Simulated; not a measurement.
The calculation used DFT PBE, scalar-relativistic, plane waves, PAW. All cells share a 420 eV cutoff and Γ-centred k meshes spaced at most about 0.3 Å⁻¹ (about 0.25 or finer for metals, 2π included). No spin polarisation.

Each guess is relaxed in cell and atoms at zero pressure, on a coarse mesh first where it starts far from rest and then on a converged one. The steps can't lower the symmetry of the start, but it can rise. Energies are static (0 K, no zero-point motion).

Two unrelaxed guesses for GeSbTe3:

A.

```xyz
5
Lattice="5.2067 0.0000 0.0000 0.0000 5.2067 0.0000 0.0000 0.0000 5.2067" Properties=species:S:1:pos:R:3 pbc="T T T"
Ge    2.6034    2.6034    2.6034
Sb    0.0000    0.0000    0.0000
Te    0.0000    2.6034    2.6034
Te    2.6034    0.0000    2.6034
Te    2.6034    2.6034    0.0000
```

B.

```xyz
5
Lattice="5.0714 0.0000 0.0000 -2.5357 4.3919 0.0000 0.0000 0.0000 6.2608" Properties=species:S:1:pos:R:3 pbc="T T T"
Ge    2.5357    1.4640    0.0000
Sb    0.0000    2.9280    3.1304
Te    0.0000    0.0000    4.7285
Te    0.0000    0.0000    1.5323
Te    2.5357    1.4640    3.1304
```

Problem. Which guess leads to the lower structure, and by how much?

Solution. B ends lower, by 167 meV/atom. A: Pm-3m at 28.2 Å³/atom → Pm-3m (cubic perovskite type) at 31.3 Å³/atom; B: P-6m2 at 27.9 Å³/atom → P-6m2 at 38.6 Å³/atom. Counting all near atoms (for each partner element, those within 1.25 times its shortest distance or 1.15 times the sum of covalent radii, where it is the nearest in units of that sum or under 1.3; a plus sign parts groups by distance over the sum of covalent radii; the shortest distance is added where it exceeds 1.18 times the sum of covalent radii; a slash parts the counts of unlike sites), the end of A has Ge 6, Sb 12 from 3.8 Å, Te 2 and the end of B has Ge 6 from 3.2 Å, Sb 3, Te 3/1+3. The end of B holds Te–Te pairs (shortest 2.78 Å); in the end of A the shortest Te–Te distance is 3.81 Å. End of A. Conventional cell: a = 5.389 Å. Around Ge lie 6 Te at 2.69 Å; Sb has 12 Te at 3.81 Å; around Te lie 2 Ge at 2.69 Å, 4 Sb at 3.81 Å and 8 Te at 3.81 Å. End of B. Conventional cell: a = 4.932 Å, c = 9.157 Å. Around Ge lie 6 Te at 3.17 Å; Sb is surrounded by 3 Te at 2.85 Å; Te on a site of symmetry 3m is surrounded by 1 Te at 2.78 Å and 3 Ge at 3.17 Å; 1 more site not described.

Ends held by symmetry can be saddle points. Neither end is the lowest form computed: that has Ge and Sb ordered on tetradymite sites, space group R3m (No. 160), is reached from a Materials Project cell and lies 0.38 eV/atom below the better end. Even the lowest of the cells shown lies +0.31 eV/atom against the elements. Weakly bound directions are ill-defined at this level, which has no dispersion term (P-6m2), and this can change margins and order among such cells. Spin–orbit coupling, which can matter for Sb and Te, is left out. In P-6m2, Pm-3m an odd number of electrons in the primitive cell allows no gap without spin; a larger cell or a magnetic state could open one. Some structure types and database cells were kept out of the candidates from the start, so a known form may be missing.
